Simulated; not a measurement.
Crystal: TiNi.

```
Ni Ti
1.0
     2.88370    0.00000    0.00000
     0.00000    4.10620    0.00000
    -0.64457    0.00000    4.62268
Ni Ti
2 2
Direct
  0.03870 0.75000 0.17480
  0.96130 0.25000 0.82520
  0.58870 0.25000 0.28160
  0.41130 0.75000 0.71840
```

Base run:

* Program: an electronic-structure code
* Functional: r2SCAN
* Potentials or basis: all-electron LAPW, scalar-relativistic
* Cutoff: 274 eV
* Density cutoff: 1096 eV
* Basis error allowed: 0.002 eV/atom
* k mesh: 9 × 7 × 6
* Occupations: fermi-dirac, width 0.05 eV
* Spin: collinear spin, ferromagnetic start
* Starting moments: [1.0, 1.0, 1.0, 1.0] μB

Its results: pressure -3.2 GPa; net moment 0.00 μB per cell; largest force 0.159 eV/Å.

Question: The run is repeated on the same cell with these changes: functional from r2SCAN to LDA. What comes out?

Answer: Pressure -11.3 GPa; net moment 0.00 μB per cell; largest force 0.185 eV/Å.

Not every run made on this cell is shown here.

Wall times with 4 atoms in the input: LDA band structure, 42 s; r2SCAN band structure, 75 s. They ran on 4 threads of Arm Neoverse V2. This isn't a like-for-like benchmark. The hosts were shared, so the times are rough. The program was a development build.
